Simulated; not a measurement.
## LuPO4: gradients before and after relaxing the atoms

Start: an entry of the Crystallography Open Database (COD) (listed for 1173 K).

```cif
data_structure
_symmetry_space_group_name_H-M 'P 1'
_symmetry_Int_Tables_number 1
_cell_length_a 5.6806
_cell_length_b 5.6806
_cell_length_c 5.6806
_cell_angle_alpha 106.157
_cell_angle_beta 106.157
_cell_angle_gamma 116.325
_cell_volume 139.58
loop_
_atom_site_label
_atom_site_type_symbol
_atom_site_fract_x
_atom_site_fract_y
_atom_site_fract_z
_atom_site_occupancy
Lu1 Lu 0.75000 0.25000 0.50000 1
Lu2 Lu 0.00000 0.00000 0.00000 1
P3 P 0.50000 0.50000 0.00000 1
P4 P 0.25000 0.75000 0.50000 1
O5 O 0.51770 0.34170 0.17600 1
O6 O 0.09170 0.41570 0.32400 1
O7 O 0.16570 0.34170 0.82400 1
O8 O 0.09170 0.76770 0.67600 1
O9 O 0.23230 0.90830 0.32400 1
O10 O 0.65830 0.48230 0.82400 1
O11 O 0.58430 0.90830 0.67600 1
O12 O 0.65830 0.83430 0.17600 1
```

Sites (sets of like atoms) are named by element and the number of their first atom in this list.

All values are calculated (DFT, PBE, plane waves and PAW, scalar-relativistic, 420 eV cutoff, Γ-centred 5×5×5 k-points, Fermi–Dirac smearing 0.02 eV), not measured.

The largest force at the start is 1.2 eV/Å. Relaxing the ions at fixed cell moves them by 0.027 Å at most (atom 5, O) and 0.022 Å rms.

| site | atom | moved (Å) | first shell before | first shell after | V_zz before (10²¹ V/m²) | η before |
| --- | --- | --- | --- | --- | --- | --- |
| Lu | 1 | 0.000 | 8 O at 2.28–2.37 Å | 8 O at 2.27–2.35 Å | -3.59 | 0.00 |
| P | 3 | 0.000 | 4 O at 1.53 Å | 4 O at 1.55 Å | -0.48 | 0.00 |
| O | 5 | 0.027 | 1 P at 1.53 Å, 2 Lu at 2.28–2.37 Å | 1 P at 1.55 Å, 2 Lu at 2.27–2.35 Å | 8.76 | 0.27 |

(1) How do the gradients change?

## Answers

(1) 

| site | atom | V_zz after | η after | change of V_zz |
| --- | --- | --- | --- | --- |
| Lu | 1 | -3.82 | 0.00 | -0.23 |
| P | 3 | -0.64 | 0.00 | -0.16 |
| O | 5 | 9.35 | 0.21 | +0.59 |

The largest change of V_zz is on O, from 8.76 to 9.35. In per cent, |V_zz| changes by +6 on Lu, +7 on O (all sites that start above 0.5).

Without spin–orbit coupling the gradients at and beside Lu can be off by some per cent, at some sites by more.

Of two timed runs behind this (inputs of 12 atoms), the shorter needed 19 s of wall time and the longer 51 s, on one thread of Arm Neoverse V1. Launch command: `dft run input.yaml --threads 1 --pin off --max-ram 2560MiB --backend cpu --events-out ev --progress --plain --runs-dir out`. The hosts were shared with other jobs. The program was a development build.
